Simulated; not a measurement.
Relaxing Mo₃S₄

Computed with DFT PBE, scalar-relativistic, plane waves, PAW. Cutoff 420 eV, Γ-centred k mesh, Gaussian smearing, no spin polarisation in the final step.

The start is a database structure of Mo₃S₄, space group R-3 (No. 148).

```yaml
crystal:
  lattice:
    - [4.60000, 2.65581, 3.62667]
    - [-4.60000, 2.65581, 3.62667]
    - [0.00000, -5.31162, 3.62667]
  atoms:
    - { symbol: Mo, position: [0.21290, 0.40550, 0.55040] }
    - { symbol: Mo, position: [0.55040, 0.21290, 0.40550] }
    - { symbol: Mo, position: [0.40550, 0.55040, 0.21290] }
    - { symbol: Mo, position: [0.78710, 0.59450, 0.44960] }
    - { symbol: Mo, position: [0.44960, 0.78710, 0.59450] }
    - { symbol: Mo, position: [0.59450, 0.44960, 0.78710] }
    - { symbol: S, position: [0.21711, 0.21711, 0.21711] }
    - { symbol: S, position: [0.78289, 0.78289, 0.78289] }
    - { symbol: S, position: [0.38690, 0.13180, 0.73680] }
    - { symbol: S, position: [0.73680, 0.38690, 0.13180] }
    - { symbol: S, position: [0.13180, 0.73680, 0.38690] }
    - { symbol: S, position: [0.61310, 0.86820, 0.26320] }
    - { symbol: S, position: [0.26320, 0.61310, 0.86820] }
    - { symbol: S, position: [0.86820, 0.26320, 0.61310] }
```

Steps on the 6×6×6 mesh (14 atoms). 4 of 7 steps are shown, and the free energy counts from the last. Trial steps that were taken back and renewals of the plane-wave basis can be among the rows.

```tsv
step	ΔF (meV/atom)	V (Å³/atom)	P (GPa)	largest force component (eV/Å)
1	4.1	18.99	1.53	0.306
2	2.6	19.92	-1.53	0.228
3	0.1	19.53	-0.13	0.054
7	0.0	19.52	-0.01	0.001
```

A final relaxation ran on a 6×6×6 mesh. The relaxed crystal, R-3 (No. 148):

Space group R-3:H (No. 148). a = 9.279 Å, b = 9.279 Å, c = 10.995 Å, α = 90.00°, β = 90.00°, γ = 120.00°
```tsv
atom	site	symmetry	x	y	z
Mo	18f	1	0.8236	0.8386	0.3900
S	6c	3.	0.0000	0.0000	0.2223
S	18f	1	0.9723	0.6859	0.4181
```

* Volume per atom: 19.52 Å³
* Density: 5.06 g/cm³
* Energy over the elements: -0.70 eV/atom
* Gap on the 6×6×6 mesh: 0 eV (a metal)

Formation energies are uncorrected and refer to the elements' standard structures at the same level.

The final run used a 6×6×6 mesh on its 14-atom cell and 0.10 eV smearing. For metals, differences of a few meV/atom aren't resolved.

Symmetry constrained the relaxation, so the result can be a saddle point.

Cost: 2 runs of about 8.8 core-minutes in all, on Arm Neoverse V1 (shared hosts).